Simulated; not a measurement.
# TiNi under changes of volume

One of the cells (13.340 Å³/atom); the others are scaled copies at fixed shape and fractional positions:

```xyz
2
Lattice="2.9881 0.0000 0.0000 0.0000 2.9881 0.0000 0.0000 0.0000 2.9881" Properties=species:S:1:pos:R:3 pbc="T T T"
Ni    0.0000    0.0000    0.0000
Ti    1.4940    1.4940    1.4940
```

The cell comes from a database or a generator and needn't be the stable form of this composition.

| Quantity | Value |
| --- | --- |
| Program | unnamed code |
| Functional | PBEsol |
| Potentials or basis | built-in PAW earlier set |
| Cutoff | 920 eV (not typed: the program's choice for these potentials) |
| k mesh | 9 × 9 × 9 |
| Occupations | fermi-dirac, width 0.05 eV |
| Spin | collinear spin, ferromagnetic start |
| Starting moments | [1.0, 1.0] μB |

| volume (Å³/atom) | energy over the lowest point (meV/atom) | pressure (GPa) |
| --- | --- | --- |
| 12.539 | 13.72 | 8.4 |
| 12.806 | 3.51 | 4.1 |
| 13.073 | 0.00 | 0.3 |
| 13.340 | ? | ? |
| 13.606 | 10.45 | -6.2 |
| 13.873 | 23.25 | -9.0 |
| 14.140 | 40.42 | -11.4 |

What does the run at 13.340 Å³/atom give?

Energy over the lowest point 2.52 meV/atom; pressure -3.1 GPa.

Worked out: A Birch-Murnaghan fit of order 3 (a polynomial in V^(-2/3)) to the other rows has its minimum at 13.09 Å³/atom with B0 = V·E''(V) = 176 GPa and B' = 4.3. It gives 2.54 meV/atom at 13.340 Å³/atom, against the run's 2.52, and -dE/dV = -3.2 GPa, against -3.1.

Energies are extrapolated to zero smearing.

Caveats: the PAW data sets come from PBE, with cores solved anew for the run's functional, which leaves a small shift of forces and pressure; the starting moments weren't kept.

Time and hardware: 7 timed runs behind this (PBEsol single point; inputs of 2 atoms) needed 4.1 to 5.2 s of wall time each (median 4.7 s), on 2 threads of Intel Xeon Platinum 8488C (Sapphire Rapids). Launch command: `dft run input.yaml --threads 2 --pin off --max-ram 5632MiB --backend cpu --events-out ev --progress --plain --runs-dir out`. The hosts were shared with other jobs. The program was a development build.
